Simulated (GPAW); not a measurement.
# NiO (Fm-3m) in GPAW: settings compared

The runs below take NiO through equation of state, band structure, with LDA, TPSS, PBEsol, TPSS+D4.

Program: GPAW 26.7.0. These are calculated values, not measurements. Logs are shortened: lines on timing, memory, paths and dates and some standing lists are left out, and cuts for length are marked. The log counts tension as positive stress, the text compression.

**What was measured.**

From “Local correlations, non-local screening, multiplets, and band formation in NiO”, 2012, arxiv:1210.6675, for a bulk crystal of NiO: band gap 4.3 eV.

How close the calculation comes is told below.

**1. The crystal as given**

It takes space group Fm-3m (No. 225, cubic). Conventional cell: a = 4.172 Å, b = 4.172 Å, c = 4.172 Å, α = 90.00°, β = 90.00°, γ = 90.00°. Ni (site symmetry m-3m) is surrounded by 6 O at 2.09 Å. O (site symmetry m-3m) has 6 Ni at 2.09 Å as nearest neighbours.

**2. Equation of state, LDA, collinear spin, ferromagnetic start**

run.py

```python
from ase import Atoms
from ase.eos import EquationOfState
from ase.io import Trajectory
from ase.units import GPa
from gpaw import GPAW, PW

atoms = Atoms(['Ni', 'O'],
              cell=[[0.0, 2.0859016414, 2.0859016414],
                    [2.0859016414, 0.0, 2.0859016414],
                    [2.0859016414, 2.0859016414, 0.0]],
              scaled_positions=[[0.0, 0.0, 0.0],
                                [0.5, 0.5, 0.5]],
              pbc=True)
atoms.set_initial_magnetic_moments([1.0, 0.0])

traj = Trajectory('eos.traj', 'w')
volumes, energies = [], []
for x in [0.94, 0.96, 0.98, 1.0, 1.02, 1.04, 1.06]:
    a = atoms.copy()
    a.set_cell(atoms.cell * x**(1 / 3), scale_atoms=True)
    calc = GPAW(mode=PW(1600),
                xc='LDA',
                kpts={'size': (8, 8, 8), 'gamma': True},
                occupations={'name': 'fermi-dirac', 'width': 0.05},
                setups='hgh',
                nbands=-11,
                convergence={'density': 1e-05, 'energy': 1e-05},
                maxiter=150,
                txt=f'eos-{x:.2f}.txt')
    a.calc = calc
    energies.append(a.get_potential_energy(force_consistent=True))
    volumes.append(a.get_volume())
    p = -a.get_stress()[:3].mean() / GPa
    calc.write(f'eos-{x:.2f}.gpw')
    traj.write(a)
    print(f'{x:.2f} {volumes[-1]:10.4f} A^3 {energies[-1]:14.6f} eV {p:9.3f} GPa', flush=True)

v0, e0, B = EquationOfState(volumes, energies, eos='birchmurnaghan').fit()
print(f'V0 = {v0:.4f} A^3, E0 = {e0:.6f} eV, B0 = {B / GPa:.2f} GPa')
```

Potentials or basis: HGH pseudopotentials, pw.

Started as:

```bash
$ OMP_NUM_THREADS=1 python run.py
```

What it wrote:

```text
__  _  _
 | _ |_)|_||  |
 |__||  | ||/\| - 26.7.0

Input parameters:
  mode=PW(ecut=1600.0),
  convergence={'density': 1e-05, 'energy': 1e-05},
  kpts=MonkhorstPack(size=(8, 8, 8), gamma=True),
  maxiter=150,
  nbands=-11,
  occupations=Occupations(name='fermi-dirac', width=0.05),
  setups={'default': 'hgh'},
  xc=XC(name='LDA')

Diagonalizing LCAO Hamiltonian
Converting LCAO to pw mode

              O

       Ni

Atoms  # Å, Bohr magnetons
|   | symbol |        x |        y |        z |    initial magnetic moments |
|---|--------|----------|----------|----------|-----------------------------|
| 0 |     Ni | 0.000000 | 0.000000 | 0.000000 | ( 0.0000,  0.0000,  1.0000) |
| 1 |      O | 2.043320 | 2.043320 | 2.043320 | ( 0.0000,  0.0000,  0.0000) |

Unit cell  # Å
| periodic |        x |        y |        z |  lengths |    angles |
|----------|----------|----------|----------|----------|-----------|
|      yes | 0.000000 | 2.043320 | 2.043320 | 2.889691 | 60.000000 |
|      yes | 2.043320 | 0.000000 | 2.043320 | 2.889691 | 60.000000 |
|      yes | 2.043320 | 2.043320 | 0.000000 | 2.889691 | 60.000000 |

Number of symmetries: 48
Symmetry operations  # r_c * U_cc + t_c -> r_c
|    | kind |            matrix            |
|----|------|------------------------------|
|  0 |  σ   |  1, 0, 0,  1, 0,-1,  1,-1, 0 |
|  1 |  C2  |  1, 0, 0,  1,-1, 0,  1, 0,-1 |
|  2 |  E   |  1, 0, 0,  0, 1, 0,  0, 0, 1 |
|  3 |  σ   |  1, 0, 0,  0, 0, 1,  0, 1, 0 |
|  4 |  C4  |  1, 0,-1,  1, 0, 0,  1,-1, 0 |
|  5 |  S6  |  1, 0,-1,  1,-1, 0,  1, 0, 0 |
|  6 |  σ   |  1, 0,-1,  0, 1,-1,  0, 0,-1 |
|  7 |  C3  |  1, 0,-1,  0, 0,-1,  0, 1,-1 |
|  8 |  S6  |  1,-1, 0,  1, 0, 0,  1, 0,-1 |
|  9 |  C4  |  1,-1, 0,  1, 0,-1,  1, 0, 0 |
| 10 |  C3  |  1,-1, 0,  0,-1, 1,  0,-1, 0 |
| 11 |  σ   |  1,-1, 0,  0,-1, 0,  0,-1, 1 |
| 12 |  σ   |  0, 1, 0,  1, 0, 0,  0, 0, 1 |
| 13 |  C4  |  0, 1, 0,  0, 1,-1, -1, 1, 0 |
| 14 |  C3  |  0, 1, 0,  0, 0, 1,  1, 0, 0 |
| 15 |  S6  |  0, 1, 0, -1, 1, 0,  0, 1,-1 |
| 16 |  C2  |  0, 1,-1,  1, 0,-1,  0, 0,-1 |
| 17 |  σ   |  0, 1,-1,  0, 1, 0, -1, 1, 0 |
| 18 |  S4  |  0, 1,-1,  0, 0,-1,  1, 0,-1 |
| 19 |  C4  |  0, 1,-1, -1, 1, 0,  0, 1, 0 |
| 20 |  C3  |  0, 0, 1,  1, 0, 0,  0, 1, 0 |
| 21 |  σ   |  0, 0, 1,  0, 1, 0,  1, 0, 0 |
| 22 |  S6  |  0, 0, 1,  0,-1, 1, -1, 0, 1 |
| 23 |  C4  |  0, 0, 1, -1, 0, 1,  0,-1, 1 |
| 24 |  S4  |  0, 0,-1,  1, 0,-1,  0, 1,-1 |
| 25 |  C3  |  0, 0,-1,  0, 1,-1,  1, 0,-1 |
| 26 |  C2  |  0, 0,-1,  0,-1, 0, -1, 0, 0 |
| 27 |  S6  |  0, 0,-1, -1, 0, 0,  0,-1, 0 |
| 28 |  S4  |  0,-1, 1,  1,-1, 0,  0,-1, 0 |
| 29 |  C4  |  0,-1, 1,  0, 0, 1, -1, 0, 1 |
| 30 |  C2  |  0,-1, 1,  0,-1, 0,  1,-1, 0 |
| 31 |  σ   |  0,-1, 1, -1, 0, 1,  0, 0, 1 |
| 32 |  C3  |  0,-1, 0,  1,-1, 0,  0,-1, 1 |
| 33 |  S6  |  0,-1, 0,  0, 0,-1, -1, 0, 0 |
| 34 |  S4  |  0,-1, 0,  0,-1, 1,  1,-1, 0 |
| 35 |  C2  |  0,-1, 0, -1, 0, 0,  0, 0,-1 |
| 36 |  C2  | -1, 1, 0,  0, 1, 0,  0, 1,-1 |
| 37 |  S6  | -1, 1, 0,  0, 1,-1,  0, 1, 0 |
| 38 |  S4  | -1, 1, 0, -1, 0, 1, -1, 0, 0 |
| 39 |  C3  | -1, 1, 0, -1, 0, 0, -1, 0, 1 |
| 40 |  S6  | -1, 0, 1,  0, 0, 1,  0,-1, 1 |
| 41 |  C2  | -1, 0, 1,  0,-1, 1,  0, 0, 1 |
| 42 |  C3  | -1, 0, 1, -1, 1, 0, -1, 0, 0 |
| 43 |  S4  | -1, 0, 1, -1, 0, 0, -1, 1, 0 |
| 44 |  C2  | -1, 0, 0,  0, 0,-1,  0,-1, 0 |
| 45 |  i   | -1, 0, 0,  0,-1, 0,  0, 0,-1 |
| 46 |  σ   | -1, 0, 0, -1, 1, 0, -1, 0, 1 |
| 47 |  C2  | -1, 0, 0, -1, 0, 1, -1, 1, 0 |

BZ-sampling:
  Number of BZ points: 512
  Number of IBZ points: 29

  Monkhorst-Pack size: [8, 8, 8]
  Monkhorst-Pack shift: [0.0625, 0.0625, 0.0625]

K-points  # in reciprocal-cell coordinates
|     |                                coordinates |     weight |
|-----|--------------------------------------------|------------|
|   0 | (  0.00000000,   0.00000000,   0.00000000) | 0.00195312 |
|   1 | (  0.12500000,   0.12500000,   0.00000000) | 0.01171875 |
|   2 | (  0.12500000,   0.12500000,   0.12500000) | 0.01562500 |
|   3 | (  0.25000000,   0.12500000,   0.12500000) | 0.02343750 |
|   4 | (  0.25000000,   0.25000000,   0.00000000) | 0.01171875 |
|   5 | (  0.25000000,   0.25000000,   0.12500000) | 0.04687500 |
|   6 | (  0.25000000,   0.25000000,   0.25000000) | 0.01562500 |
|   7 | (  0.37500000,   0.25000000,  -0.37500000) | 0.04687500 |
|   8 | (  0.37500000,   0.25000000,   0.12500000) | 0.04687500 |
|   9 | (  0.37500000,   0.25000000,   0.25000000) | 0.04687500 |
| ... |                                            |            |
|  28 | (  0.50000000,   0.50000000,   0.50000000) | 0.00781250 |

Plane wave coefficients: 2509
Cutoff: 1600.0 eV

Spin-components: 2 (collinear spins)
Bands:           19
Projectors:      8
Spin-degeneracy: 1
Datatype:        complex128

Parallelization:
  kpt:    1
  domain: 1
  band:   1

Density:
  Valence electrons: 16.0
  Components: 2
  Grid points: [27 27 27]
  Charge: 0.0  # |e|

Potential:
  Grid points: [27 27 27]

species:
  HGH setup for Ni
      Valence Z=10, rloc=0.56000
      Local part coeffs: zeros
      Projectors:
          l=0, rc=0.42540
          l=1, rc=0.58408
          l=2, rc=0.27811
      Diagonal coefficients of nonlocal parts:
          l=0:  3.61965,  3.08896,  3.05860
          l=1:  1.74222,  0.38634
          l=2: -11.60843

    LCAO basis set for Ni:
      Name: atompaw.sz
      This basis set was not loaded from a file
      Number of radial functions: 2
      Number of spherical harmonics: 6
        l=0, rc=8.9500 Bohr: 1s e=-0.214 f=2.000
        l=2, rc=8.9500 Bohr: 1d e=-0.335 f=8.000
      Number of RI-basis functions 0

  HGH setup for O
      Valence Z=6, rloc=0.24762
      Local part coeffs: -16.58032, 2.39570
      Projectors:
          l=0, rc=0.22179
          l=1, rc=0.25683
      Diagonal coefficients of nonlocal parts:
          l=0: 18.26692
          l=1:  0.00000

    LCAO basis set for O:
      Name: atompaw.sz
      This basis set was not loaded from a file
      Number of radial functions: 2
      Number of spherical harmonics: 4
        l=0, rc=8.9500 Bohr: 1s e=-0.871 f=2.000
        l=1, rc=8.9500 Bohr: 1p e=-0.338 f=4.000
      Number of RI-basis functions 0

Reference energy: 0.000000  # eV

eigensolver:
  PPCG
  Converge bands: occupied
  niter=2

density mixing:
  MSR1-Mixer
  Pratt-step length: 0.05
  Maximum mixing coefficient: 0.75
  Old densities: 10
  SVD Regularization: 0.005
  Good broyden scale: 1.0
  Trust region scale: 1.0
  Backstep threshold: 4.0
  History deletion threshold: 6.0
  Fourier metric: weight=20.0, sigma=0.015

occupation numbers:
  Fermi-Dirac:
    width: 0.0500  # eV

poisson solver:
  ecut: 12800.0  # eV

xc functional:
  name: None

convergence criteria:
- Maximum integral of absolute [dens]ity change: 1e-05 electrons / valence electron
- Maximum [total energy] change in last 3 cyles: 1e-05 eV / valence electron
- Maximum integral of absolute [eigenst]ate change: 4e-08 eV^2 / valence electron
maximum number of iterations: 150

SCF iterations
|iter     | |      energy | eigst |  dens |  magmom |
|---------|-|-------------|-------|-------|---------|
|iter:   1| |-1446.075290 | +0.58 |       |  +1.0000|
|iter:   2| |-1446.078111 | -1.33 | -0.87 |  +1.0083|
|iter:   3| |-1446.177680 | -2.16 | -0.90 |  +1.1009|
|iter:   4| |-1446.358484 | -1.99 | -1.15 |  +1.4193|
|iter:   5| |-1446.516314 | -1.93 | -1.44 |  +1.9186|
|iter:   6| |-1446.497794 | -2.13 | -1.69 |  +2.1405|
|iter:   7| |-1446.503004 | -3.21 | -1.96 |  +2.0027|
|iter:   8| |-1446.503114 | -4.45 | -2.73 |  +2.0083|
|iter:   9| |-1446.503133c| -5.42 | -3.05 |  +1.9973|
|iter:  10| |-1446.503133c| -7.07 | -4.07 |  +1.9969|
|iter:  11| |-1446.503136c| -7.44c| -4.21 |  +1.9979|
|iter:  12| |-1446.503135c| -7.67c| -4.67 |  +1.9976|
|iter:  13| |-1446.503135c| -8.51c| -5.55c|  +1.9976|

Converged in 13 steps
Energy contributions relative to reference atoms: (reference = 0.000000)

Energy contributions:
  Kinetic:         849.777974
  Coulomb:       -1978.168782
  Zero:            -49.049310
  External:          0.000000
  Xc:             -269.062766
  Entropy:          -0.000502
  Spinorbit:         0.000000
  ----------------------------
  Free energy:   -1446.503386
  Extrapolated:  -1446.503135

dipole moment: (-20.433203, -20.433203, -20.433203)  # |e|*Ang

Total magnetic moment: (0.000000, 0.000000, 1.997597)

Local magnetic moments
|        x |        y |        z |
|----------|----------|----------|
| 0.000000 | 0.000000 | 0.000000 |  # Ni   0
| 0.000000 | 0.000000 | 0.000000 |  # O    1

Fermi level: 7.859
Eigenvalues  # (at kpt = [0.000, 0.000, 0.000])
| band index |      eig [eV] | occ [0-1] |      eig [eV] | occ [0-1] |
|------------|---------------|-----------|---------------|-----------|
|          0 |       -13.090 |     1.000 |       -12.616 |     1.000 |
|          1 |         3.401 |     1.000 |         5.193 |     1.000 |
|          2 |         3.401 |     1.000 |         5.193 |     1.000 |
|          3 |         3.852 |     1.000 |         5.194 |     1.000 |
|          4 |         3.853 |     1.000 |         5.925 |     1.000 |
|          5 |         3.853 |     1.000 |         5.926 |     1.000 |
[... 8 lines left out ...]
|         14 |        29.924 |     0.000 |        30.546 |     0.000 |
|         15 |        29.924 |     0.000 |        30.546 |     0.000 |
|        ... |               |           |               |           |
|         18 |        34.953 |     0.000 |        36.131 |     0.000 |

Gap: 0.238 eV
Transition (v -> c):
  (s=0, k=28, n=8, [0.50, 0.50, 0.50]) -> (s=1, k=0, n=7, [0.00, 0.00, 0.00])
Direct/indirect transitions are different
Direct gap: 0.960 eV
Transition at: (s=1, k=4, n=6, [0.25, 0.25, 0.00])

Stress tensor  # eV/Ang^3
|        x |        y |        z |
|----------|----------|----------|
| 0.852312 | 0.000000 | 0.000000 |
| 0.000000 | 0.852312 | 0.000000 |
| 0.000000 | 0.000000 | 0.852312 |

# Writing to eos-0.94.gpw (mode='')
```

Run time: 8.3 min. Hardware: 1 thread of Arm Neoverse V1, shared host; peak memory 0.34 GiB.

Results:

- Equilibrium volume: 8.87 Å³/atom (rough: see the caveat)
- Bulk modulus: 270 GPa (rough)

Energy against volume, from the lowest point:
```
volume (Å³/atom)  energy (meV/atom)
           8.531              11.86
           8.713               5.00
           8.894               0.00
           9.076               1.11
           9.257              10.74
           9.439              26.42
           9.620              34.05
```

Caveat: the energies scatter about the fit; the fit is doubtful: noisy points or a state that changes with volume; HGH potentials are hard and often keep d shells in the core, so these values are rough.

**3. Band structure, TPSS, collinear spin, ferromagnetic start**

run.py

```python
from ase.dft.bandgap import bandgap
from ase.io import read, write
from ase.units import GPa
from gpaw import GPAW, PW

atoms = read('POSCAR')
atoms.set_initial_magnetic_moments([1.0, 0.0])

calc = GPAW(mode=PW(800),
            xc='MGGA_X_TPSS+MGGA_C_TPSS',
            kpts={'size': (8, 8, 8), 'gamma': True},
            occupations={'name': 'fermi-dirac', 'width': 0.05},
            nbands=22,
            convergence={'density': 1e-05, 'energy': 1e-05},
            eigensolver='davidson',
            maxiter=150,
            txt='gpaw.txt')
atoms.calc = calc
energy = atoms.get_potential_energy()
forces = atoms.get_forces()
stress = atoms.get_stress()
calc.write('gs.gpw')
write('result.traj', atoms)
print(f'Energy: {energy:.6f} eV')
print('Forces (eV/A):')
print(forces.round(4))
print('Stress (GPa):', (stress / GPa).round(3))
print('Moments:', calc.get_magnetic_moments().round(3))
print('Fermi level:', round(calc.get_fermi_level(), 4), 'eV')
print(f'Gap: {bandgap(calc)[0]:.4f} eV, direct: {bandgap(calc, direct=True)[0]:.4f} eV')

path = atoms.cell.bandpath('GXWKGLUWLK,UX', npoints=60, eps=1e-4)
bs_calc = calc.fixed_density(kpts=path, symmetry='off', nbands=31,
                             convergence={'bands': 'CBM+6.0', 'eigenstates': 1e-6}, txt='bands.txt')
bs = bs_calc.band_structure()
bs.write('bs.json')
print(f'Gap on the path: {bandgap(bs_calc)[0]:.4f} eV')
```

POSCAR

```
NiO
1.0
    0.0000000000      2.0859016414      2.0859016414
    2.0859016414      0.0000000000      2.0859016414
    2.0859016414      2.0859016414      0.0000000000
Ni O
1 1
Direct
    0.0000000000      0.0000000000      0.0000000000
    0.5000000000      0.5000000000      0.5000000000
```

Potentials or basis: GPAW PAW data sets (gpaw-data 1.2.1), pw.

Started as:

```bash
$ OMP_NUM_THREADS=1 python run.py
```

Wall time 3 min (1 thread of Arm Neoverse V1, shared host); peak memory 0.34 GiB.

Results (log left out):

| Quantity | Value |
| --- | --- |
| Free energy | -23.2964 eV |
| Pressure | 8.2 GPa |
| Band gap along the path | none (metal or under the smearing width) |
| Net moment | 1.94 μB per cell |
| Site moments | Ni +1.62; O +0.22 μB |

Levels at the corners of the path, in eV from the Fermi level:
Spin up:
```tsv
point	band 9	band 10	band 11	band 12	band 13
Γ	-3.24	-3.03	-3.03	-3.03	1.09
X	-3.25	-2.69	-1.97	-1.97	5.94
W	-2.22	-2.22	-1.97	-1.60	8.37
K	-2.23	-2.10	-1.84	-1.50	7.61
Γ	-3.24	-3.03	-3.03	-3.03	1.09
L	-2.31	-1.71	0.05	0.05	5.04
U	-2.23	-2.10	-1.84	-1.50	7.61
W	-2.22	-2.22	-1.97	-1.60	8.37
L	-2.31	-1.71	0.05	0.05	5.04
K	-2.23	-2.10	-1.84	-1.50	7.61
U	-2.23	-2.10	-1.84	-1.50	7.61
X	-3.25	-2.69	-1.97	-1.97	5.94
```
Spin down:
```csv
point,band 7,band 8,band 9,band 10,band 11,band 12,band 13
Γ,-2.66,-2.22,-2.22,-2.22,-0.30,-0.30,1.57
X,-4.07,-3.26,-1.07,-1.07,0.17,0.72,6.51
W,-5.34,-1.40,-1.40,-1.07,0.59,1.32,9.06
K,-4.55,-1.98,-1.21,-0.96,0.84,1.34,8.17
Γ,-2.66,-2.22,-2.22,-2.22,-0.30,-0.30,1.57
L,-4.93,-1.24,-1.24,-0.85,2.58,2.58,5.33
U,-4.55,-1.98,-1.21,-0.96,0.84,1.34,8.17
W,-5.34,-1.40,-1.40,-1.07,0.59,1.32,9.06
L,-4.93,-1.24,-1.24,-0.85,2.58,2.58,5.33
K,-4.55,-1.98,-1.21,-0.96,0.84,1.34,8.17
U,-4.55,-1.98,-1.21,-0.96,0.84,1.34,8.17
X,-4.07,-3.26,-1.07,-1.07,0.17,0.72,6.51
```

Caveat: the stock nickel data set gives pressures a few GPa off other programs; the PAW data sets were made with another functional, which shifts forces and pressure a little; a cell with one magnetic atom can't hold antiferromagnetic order, which such compounds often take; semilocal functionals often make such compounds metallic where correlation or magnetic order opens a gap, which also shifts bond lengths.

(Continued in part 2 of 2.)
